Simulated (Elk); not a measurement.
**Core levels of ScRu**

```
CELL_PARAMETERS angstrom
3.19853 0.00000 0.00000
0.00000 3.19853 0.00000
0.00000 0.00000 3.19853
ATOMIC_POSITIONS crystal
Sc 0.50000 0.50000 0.50000
Ru 0.00000 0.00000 0.00000
```

Atoms are numbered in the order listed.

Conventional cell: a = 3.199 Å, b = 3.199 Å, c = 3.199 Å, α = 90.00°, β = 90.00°, γ = 90.00°. Sc (atom 1) is surrounded by 8 Ru at 2.77 Å. Around Ru (atom 2) lie 8 Sc at 2.77 Å.

The cell is the one relaxed in the Materials Project (mp-30867), not relaxed further here; entries there can be hypothetical.

Spin polarisation is left out, and whether a magnetic state lies lower isn't shown here.

Computed with DFT, PBE, all-electron APW+lo, Dirac cores, scalar-relativistic bands (Elk 11.2.3 with local patches).

Sampling and basis: a Γ-centred 9×9×9 k mesh, Fermi–Dirac smearing of 0.0272 eV, R·Kmax = 8 on the mean sphere radius, lmax = 10, no spin polarisation; no run of a second program bears this one out, and levels, gaps and moments can depend on Elk's basis and start.

Levels are Kohn–Sham eigenvalues in eV below the Fermi level. Cores are solved by the Dirac equation on point nuclei, without Breit or QED terms; the bands are scalar-relativistic. These are initial-state values: measured binding energies are usually larger (except deep s levels of the heaviest atoms), while splittings and shifts carry over better.

Sc1 (sphere radius 2.31 bohr, 19.13 e inside): 1s 4389.7, 2s 467.42, 2p1/2 384.43, 2p3/2 379.79
Ru2 (sphere radius 2.51 bohr, 42.77 e inside): 1s 21921.9, 2s 3147.4, 2p1/2 2907.9, 2p3/2 2777.0, 3s 550.50, 3p1/2 457.57, 3p3/2 435.36, 3d3/2 270.94, 3d5/2 266.61

(1) What are the spin–orbit splittings of the core shells of Ru2?

Shifts from these values (positive: deeper below the Fermi level) under changes of the run:

```json
{"change": "volume scaled by 1.04", "Sc1 1s (eV)": "+0.17", "Sc1 2p3/2 (eV)": "+0.18", "Ru2 1s (eV)": "+0.01", "Ru2 3d5/2 (eV)": "0.00"}
{"change": "volume scaled by 1.02", "Sc1 1s (eV)": "+0.09", "Sc1 2p3/2 (eV)": "+0.09", "Ru2 1s (eV)": "0.00", "Ru2 3d5/2 (eV)": "0.00"}
{"change": "functional PBEsol", "Sc1 1s (eV)": "?", "Sc1 2p3/2 (eV)": "-0.36", "Ru2 1s (eV)": "?", "Ru2 3d5/2 (eV)": "+0.02"}
```

(2) Fill in "Sc1 1s (eV)" for the row "functional PBEsol".

(3) Give the missing entry: row "functional PBEsol", column "Ru2 1s (eV)".

## Answers

(1) 2p 130.9 eV, 3p 22.2 eV, 3d 4.3 eV.

(2) -5.72.

(3) -13.07.

Run times: 4 timed runs behind this (inputs of 2 atoms) took 23 to 60 s of wall time each, on one thread of Arm Neoverse V1 (where recorded). Launch command of the longest: `OMP_NUM_THREADS=1 elk`. Some hosts were shared, so the times are rough.
